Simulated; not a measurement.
K on a Rb site in RbBr

Method: DFT PBE, scalar-relativistic, plane waves, PAW. Settings: 420 eV cutoff, 2×2×2 k-mesh, shifted by half a step, Gaussian smearing of 0.01 eV, collinear spin in charge +1, -1 alone.

Host crystal, relaxed:

```
Rb Br
1.0
     0.00000    3.50643    3.50643
     3.50643    0.00000    3.50643
     3.50643    3.50643    0.00000
Rb Br
1 1
Direct
  0.00000 0.00000 0.00000
  0.50000 0.50000 0.50000
```

Supercell of 32 atoms, rows in host cell vectors: 1 -3 1; 1 1 -3; 1 1 1. Atoms relax at the host's cell, keeping the symmetry that the supercell leaves at the site. The cell is small, so energies carry finite-size errors of tenths of an eV. The host's Kohn–Sham gap is 4.20 eV. Atoms are taken from and returned to the elements' standard states. Charged cells are corrected for image charges with the computed static dielectric tensor (mean 5.7) and aligned with the host's potential at far atoms (alignment terms reach 0.26 eV). No band-filling term is added, and the Fermi level counts from the host's valence band top.

Defect: K on a Rb site set at (0.000, 0.000, 0.000) of the host cell. Before relaxation its nearest neighbours are 6 Br at 3.51 Å.

```json
{"charge": "+1", "E_f at the valence band top (eV)": "0.20", "over the neutral state (eV)": "0.17", "moment (μB)": "1.00", "largest move (Å)": "0.06", "atoms near the site": "6 Br at 3.44 Å"}
{"charge": "0", "E_f at the valence band top (eV)": "0.03", "over the neutral state (eV)": "0.00", "moment (μB)": "0.00", "largest move (Å)": "0.06", "atoms near the site": "6 Br at 3.44 Å"}
{"charge": "-1", "E_f at the valence band top (eV)": "4.85", "over the neutral state (eV)": "4.82", "moment (μB)": "0.42", "largest move (Å)": "0.06", "atoms near the site": "6 Br at 3.44 Å"}
```

Among the charges computed the stable one is 0 at the valence band top and stays so across the gap. In charge +1, -1 the extra carrier would gain by moving to a band edge of the host, so it isn't bound in the gap. In charge +1, -1 the cell has partly filled bands: a level of the defect may be part filled, the carrier may sit in the host's bands, or levels may cross between the k points, so transitions that involve it are doubtful. Fractional moments come from partly filled bands of the small cell.

Time and hardware: 7 of the runs behind this needed 4.4 to 72 s of wall time each (median 11 s), on 1 to 4 threads of Arm Neoverse V1 or Arm Neoverse V2 (where recorded). Of these: PBE single point, 10 s on 4 threads; PBE relaxation (3 runs), 33 to 72 s each on 4 threads. Launch command of the longest: `dft run input.yaml --threads 4 --pin off --max-ram 6144MiB --backend cpu --events-out ev --progress --plain --runs-dir out`. The times give a sense of scale, and aren't a controlled comparison. Some machines were shared, so the times are rough. The program was a development build.
